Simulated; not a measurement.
**LiC: energy against volume in PBE, exact exchange and the RPA**

One table from this session's results is given with a row withheld; the runs are named, their logs left out.

The runs shown are made with an electronic-structure code. PBE orbitals, norm-conserving pseudopotentials, plane waves. Calculated at 0 K for a non-magnetic cell.

### The system as given

The cell was relaxed beforehand with r2SCAN; volume changes: +0 %, -5 %, +5 %, -10 %, +10 %.

It is orthorhombic, Immm (No. 71); conventional cell a = 3.611 Å, b = 4.822 Å, c = 5.358 Å, 11.66 Å³ an atom. Around Li lie 6 C at 2.20–2.37 Å; around C lie 1 C at 1.25 Å.

Coordinates:

```cif
data_structure
_symmetry_space_group_name_H-M 'P 1'
_symmetry_Int_Tables_number 1
_cell_length_a 4.0310
_cell_length_b 4.0310
_cell_length_c 4.0310
_cell_angle_alpha 126.784
_cell_angle_beta 106.530
_cell_angle_gamma 96.701
_cell_volume 46.64
loop_
_atom_site_label
_atom_site_type_symbol
_atom_site_fract_x
_atom_site_fract_y
_atom_site_fract_z
_atom_site_occupancy
Li1 Li 0.73875 0.23875 0.50000 1
Li2 Li 0.26125 0.76125 0.50000 1
C1 C 0.87045 0.00000 0.87045 1
C2 C 0.12955 0.00000 0.12955 1
```

Set-up of the first run:

input.yaml reads:

```yaml
crystal:
  lattice:
    - [-1.8054010292, 2.4109783095, 2.6788736608]
    - [1.8054010292, -2.4109783095, 2.6788736608]
    - [1.8054010292, 2.4109783095, -2.6788736608]
  atoms:
    - { symbol: Li, position: [0.7387458071, 0.2387458071, 0.5] }
    - { symbol: Li, position: [0.2612541929, 0.7612541929, 0.5] }
    - { symbol: C, position: [0.8704487721, 0.0, 0.8704487721] }
    - { symbol: C, position: [0.1295512279, 0.0, 0.1295512279] }
kpoints:
  mp_grid: { grid: [4, 4, 4] }
hamiltonian:
  xc: pbe
  pseudopotentials: { kind: nc }
scf:
  occupations: { method: fixed }
output:
  rpa_energy:
    ecut_chi_ladder: [214, 240, 266, 296, 325]
    long_wavelength: optical_limit
basis:
  ecutwfc: 1115.666836
```

Among the steps run: The unscaled cell; Volume -5 %; Volume +5 %; Volume -10 %; Volume +10 %.

One table of the session follows, with a row left open; its other results are not shown here.

Energies in meV/atom from the unscaled cell:

| volume (Å³/atom) | PBE | exact exchange | EXX+RPA | RPA correlation |
| --- | --- | --- | --- | --- |
| 10.494 | 43.8 | 39.7 | 43.4 | 3.8 |
| 11.078 | 12.3 | 9.4 | 12.3 | 2.9 |
| 11.661 | 0.0 | 0.0 | 0.0 | 0.0 |
| 12.244 | ? | ? | ? | ? |
| 12.827 | 18.3 | 27.9 | 19.1 | -8.8 |

**Question.** Estimate the row for volume (Å³/atom) = 12.244.

Worked estimate for «PBE». A straight line through the neighbours (11.661, 0.0) and (12.827, 18.3) gives 0.0 + (18.3 − 0.0) × (12.244 − 11.661) / (12.827 − 11.661) = 9.2; a parabola fitted to 3 rows on both sides gives 2.0.

The run gave: PBE: 3.0; exact exchange: 7.3; EXX+RPA: 2.4; RPA correlation: -4.9. In «PBE» the line misses by +6.2 and the parabola by -1.0.

Time and hardware: 5 timed runs behind this (inputs of 4 atoms) needed 5.4 to 9.5 min of wall time each (median 7.5 min), on one NVIDIA H100 GPU, with 2 threads of AMD EPYC 7R13 (Zen 3). The hosts were shared with other jobs. The program was a development build.
